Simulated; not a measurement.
Geometry optimisation: input, command and trajectory.

```yaml
crystal:
  lattice:
    - [5.035330974, -0.0069538823, -0.0027693202]
    - [-0.7204768063, 5.1649118331, 0.0037860709]
    - [-2.3177607789, -2.3523696197, 6.219676648]
  atoms:
    - { symbol: Li, position: [0.2515881454, 0.6099925365, 0.685119523] }
    - { symbol: Li, position: [0.7484118546, 0.3900074635, 0.314880477] }
    - { symbol: Al, position: [0.0, 0.0, 0.0] }
    - { symbol: Al, position: [0.0, 0.0, 0.5] }
    - { symbol: H, position: [0.6545142147, 0.9275956622, 0.1527557232] }
    - { symbol: H, position: [0.3454857853, 0.0724043378, 0.8472442768] }
    - { symbol: P, position: [0.6741893176, 0.359679371, 0.732687982] }
    - { symbol: P, position: [0.3258106824, 0.640320629, 0.267312018] }
    - { symbol: O, position: [0.3057206864, 0.3306256951, 0.161137155] }
    - { symbol: O, position: [0.6942793136, 0.6693743049, 0.838862845] }
    - { symbol: O, position: [0.644650843, 0.7599122151, 0.4302910249] }
    - { symbol: O, position: [0.355349157, 0.2400877849, 0.5697089751] }
    - { symbol: O, position: [0.1180272525, 0.6711345852, 0.3894403501] }
    - { symbol: O, position: [0.8819727475, 0.3288654148, 0.6105596499] }
    - { symbol: O, position: [0.7354647538, 0.2102555461, 0.8968052951] }
    - { symbol: O, position: [0.2645352462, 0.7897444539, 0.1031947049] }
    - { symbol: O, position: [0.8582992168, 0.0399116847, 0.2248269004] }
    - { symbol: O, position: [0.1417007832, 0.9600883153, 0.7751730996] }
basis:
  ecutwfc: 420
kpoints:
  mp_grid: { grid: [4, 4, 4] }
hamiltonian:
  xc: pbe
  dispersion: d3bj
scf:
  occupations: { method: gaussian, width: 0.02 }
output:
  forces: true
  stress: true
  eigenvalues: true
relax:
  adjacent_minimum: "off"
  f_tol: 0.02
  max_steps: 70
  cell: { stress_tol: 0.1 }
```

```bash
dft run input.yaml --threads 4 --pin off --max-ram 9216MiB --backend cpu --events-out ev --progress --plain --runs-dir out
```

Level of theory: DFT PBE+D3(BJ), scalar-relativistic, plane waves, PAW.

Of 4 frames 4 are shown, positions in Å and forces in eV/Å; the SCF threshold varies from step to step. Steps run on the plane waves of an earlier cell, with a Pulay correction in the pressure. The basis is chosen afresh for the last frame, the zero of the energies, and can be on the way; energy and pressure step there, also at an unchanged geometry.

```xyz
18
Lattice="5.0353 -0.0070 -0.0028 -0.7205 5.1649 0.0038 -2.3178 -2.3524 6.2197" Properties=species:S:1:pos:R:3:forces:R:3 pbc="T T T" step=1 free_energy_over_end_meV_per_atom=0.02 pressure_GPa=0.03
Li   -0.7606    1.5372    4.2628    0.0010    0.0100    0.0020
Li    2.7577    1.2684    1.9579   -0.0010   -0.0100   -0.0020
Al    0.0000    0.0000    0.0000    0.0000    0.0000    0.0000
Al   -1.1589   -1.1762    3.1098    0.0000    0.0000    0.0000
H     2.2733    4.4271    0.9518    0.0220    0.0090    0.0060
H    -0.2762   -1.6215    5.2689   -0.0220   -0.0090   -0.0060
P     1.4374    0.1295    4.5566   -0.0260    0.0030    0.0250
P     0.5597    2.6761    1.6641    0.0260   -0.0030   -0.0250
O     0.9277    1.3265    1.0026   -0.0080    0.0130   -0.0060
O     1.0694    1.4791    5.2181    0.0080   -0.0130    0.0060
O     1.7012    2.9082    2.6774   -0.0210    0.0150    0.0250
O     0.2959   -0.1026    3.5433    0.0210   -0.0150   -0.0250
O    -0.7919    2.5494    2.4244    0.0020   -0.0070   -0.0040
O     2.7890    0.2562    3.7963   -0.0020    0.0070    0.0040
O     1.4732   -1.0288    5.5766    0.0050    0.0080   -0.0120
O     0.5238    3.8344    0.6441   -0.0050   -0.0080    0.0120
O     3.7720   -0.3287    1.3961   -0.0220   -0.0040   -0.0050
O    -1.7749    3.1343    4.8246    0.0220    0.0040    0.0050
18
Lattice="5.0354 -0.0073 -0.0024 -0.7209 5.1648 0.0036 -2.3171 -2.3523 6.2208" Properties=species:S:1:pos:R:3:forces:R:3 pbc="T T T" step=2 free_energy_over_end_meV_per_atom=0.02 pressure_GPa=0.02
Li   -0.7596    1.5377    4.2632    0.0000    0.0080    0.0010
Li    2.7570    1.2675    1.9588    0.0000   -0.0080   -0.0010
Al    0.0000    0.0000    0.0000    0.0000    0.0000    0.0000
Al   -1.1586   -1.1762    3.1104    0.0000    0.0000    0.0000
H     2.2740    4.4267    0.9522    0.0090    0.0040    0.0010
H    -0.2766   -1.6215    5.2698   -0.0090   -0.0040   -0.0010
P     1.4378    0.1289    4.5578   -0.0200    0.0010    0.0200
P     0.5596    2.6763    1.6642    0.0200   -0.0010   -0.0200
O     0.9277    1.3270    1.0022   -0.0050    0.0100   -0.0060
O     1.0697    1.4782    5.2198    0.0050   -0.0100    0.0060
O     1.7003    2.9085    2.6785   -0.0180    0.0110    0.0210
O     0.2971   -0.1033    3.5435    0.0180   -0.0110   -0.0210
O    -0.7922    2.5491    2.4240   -0.0020   -0.0060   -0.0010
O     2.7896    0.2560    3.7980    0.0020    0.0060    0.0010
O     1.4737   -1.0297    5.5773    0.0050    0.0050   -0.0080
O     0.5237    3.8349    0.6447   -0.0050   -0.0050    0.0080
O     3.7723   -0.3287    1.3970   -0.0100    0.0000   -0.0010
O    -1.7749    3.1339    4.8250    0.0100    0.0000    0.0010
18
Lattice="5.0344 -0.0090 -0.0017 -0.7225 5.1661 0.0027 -2.3151 -2.3529 6.2216" Properties=species:S:1:pos:R:3:forces:R:3 pbc="T T T" step=3 free_energy_over_end_meV_per_atom=0.01 pressure_GPa=0.00
Li   -0.7556    1.5407    4.2613   -0.0010   -0.0010   -0.0020
Li    2.7525    1.2634    1.9614    0.0010    0.0010    0.0020
Al    0.0000    0.0000    0.0000    0.0000    0.0000    0.0000
Al   -1.1575   -1.1764    3.1108    0.0000    0.0000    0.0000
H     2.2734    4.4269    0.9512   -0.0090   -0.0040   -0.0010
H    -0.2765   -1.6228    5.2714    0.0090    0.0040    0.0010
P     1.4392    0.1258    4.5593   -0.0030    0.0000   -0.0080
P     0.5577    2.6783    1.6633    0.0030    0.0000    0.0080
O     0.9271    1.3308    0.9990    0.0080    0.0010    0.0010
O     1.0697    1.4734    5.2237   -0.0080   -0.0010   -0.0010
O     1.6944    2.9108    2.6823   -0.0040   -0.0030    0.0020
O     0.3024   -0.1067    3.5403    0.0040    0.0030   -0.0020
O    -0.7957    2.5484    2.4207   -0.0060   -0.0010    0.0010
O     2.7925    0.2557    3.8020    0.0060    0.0010   -0.0010
O     1.4750   -1.0340    5.5765   -0.0010   -0.0070    0.0030
O     0.5219    3.8382    0.6461    0.0010    0.0070   -0.0030
O     3.7713   -0.3289    1.3985    0.0070    0.0000    0.0030
O    -1.7744    3.1330    4.8241   -0.0070    0.0000   -0.0030
18
Lattice="5.0344 -0.0090 -0.0017 -0.7225 5.1661 0.0027 -2.3151 -2.3529 6.2216" Properties=species:S:1:pos:R:3:forces:R:3 pbc="T T T" step=4 free_energy_over_end_meV_per_atom=0.00 pressure_GPa=0.00
Li   -0.7556    1.5407    4.2613   -0.0010   -0.0010   -0.0020
Li    2.7525    1.2634    1.9614    0.0010    0.0010    0.0020
Al    0.0000    0.0000    0.0000    0.0000    0.0000    0.0000
Al   -1.1575   -1.1764    3.1108    0.0000    0.0000    0.0000
H     2.2734    4.4269    0.9512   -0.0090   -0.0040   -0.0010
H    -0.2765   -1.6228    5.2714    0.0090    0.0040    0.0010
P     1.4392    0.1258    4.5593   -0.0030    0.0000   -0.0080
P     0.5577    2.6783    1.6633    0.0030    0.0000    0.0080
O     0.9271    1.3308    0.9990    0.0080    0.0010    0.0010
O     1.0697    1.4734    5.2237   -0.0080   -0.0010   -0.0010
O     1.6944    2.9108    2.6823   -0.0040   -0.0030    0.0020
O     0.3024   -0.1067    3.5403    0.0040    0.0030   -0.0020
O    -0.7957    2.5484    2.4207   -0.0060   -0.0010    0.0010
O     2.7925    0.2557    3.8020    0.0060    0.0010   -0.0010
O     1.4750   -1.0340    5.5765   -0.0010   -0.0070    0.0030
O     0.5219    3.8382    0.6461    0.0010    0.0070   -0.0030
O     3.7713   -0.3289    1.3985    0.0070    0.0000    0.0030
O    -1.7744    3.1330    4.8241   -0.0070    0.0000   -0.0030
```

Time: 23 s on 4 threads of Arm Neoverse V2, on a shared host, peak memory 0.71 GiB.